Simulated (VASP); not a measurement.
Runs of VASP 6.6.1 on Sr3SnO. The structure is cubic, space group Pm-3m (No. 221). Conventional cell: a = 5.120 Å, b = 5.120 Å, c = 5.120 Å, α = 90.00°, β = 90.00°, γ = 90.00°. Sn (site symmetry m-3m) has 12 Sr at 3.62 Å as nearest neighbours. Around Sr (site symmetry 4/mmm) lie 2 O at 2.56 Å. Around O (site symmetry m-3m) lie 6 Sr at 2.56 Å. 

```csv
task,level,potentials or basis,cell,cutoff (eV),smearing,gap on the mesh (eV),pressure (GPa),relaxed volume (Å³/atom)
band structure,PBE,"VASP PAW PBE potentials, release 64 (Sn_d, Sr_sv, O_s)",as given,400,fermi-dirac 0.05 eV,-,1.6,-
relaxation of cell and atoms,PBE,"VASP PAW PBE potentials, release 64 (Sn_d, Sr_sv, O_s)",relaxed,480,fermi-dirac 0.05 eV,none,0.0,(a)
single point,PBE,"VASP PAW PBE potentials, release 64 (Sn_d, Sr_sv, O)",as given,520,gaussian 0.015 eV,none,1.6,-
relaxation of cell and atoms,PW91,"VASP PAW PBE potentials, release 64 (Sn_d, Sr_sv, O)",relaxed,600,fermi-dirac 0.05 eV,none,0.0,27.64
relaxation of cell and atoms,AM05,"VASP PAW PBE potentials, release 64 (Sn_d, Sr_sv, O)",relaxed,600,fermi-dirac 0.05 eV,none,0.0,26.76
```

Alike in all rows: no spin polarisation; k mesh 5 × 5 × 5.

**Question.** Estimate the missing entries.

**Answer.** (a) 27.76.

Caveats: the PAW data sets were made with another functional, which shifts forces and pressure a little (some runs); spin-orbit coupling is left out, which moves the levels of the heavy elements (some runs).

A k mesh can miss the band edges, and the runs leave out spin-orbit coupling on Sn, Sr.

A gap of «none» marks a metal or a gap under the smearing width.

Wall-clock times with 5 atoms in the input: PBE single point, 47 s; PBE cell relaxation, 2.8 min; PBE band structure, 3.7 min; PW91 cell relaxation, 5.3 min; AM05 cell relaxation, 11 min. They ran on one MPI rank of AMD EPYC 7571 or Intel Xeon Platinum 8488C (Sapphire Rapids). Launch command: `mpirun -np 1 vasp_std > vasp.out`. This isn't a like-for-like benchmark. The hosts were shared with other jobs.
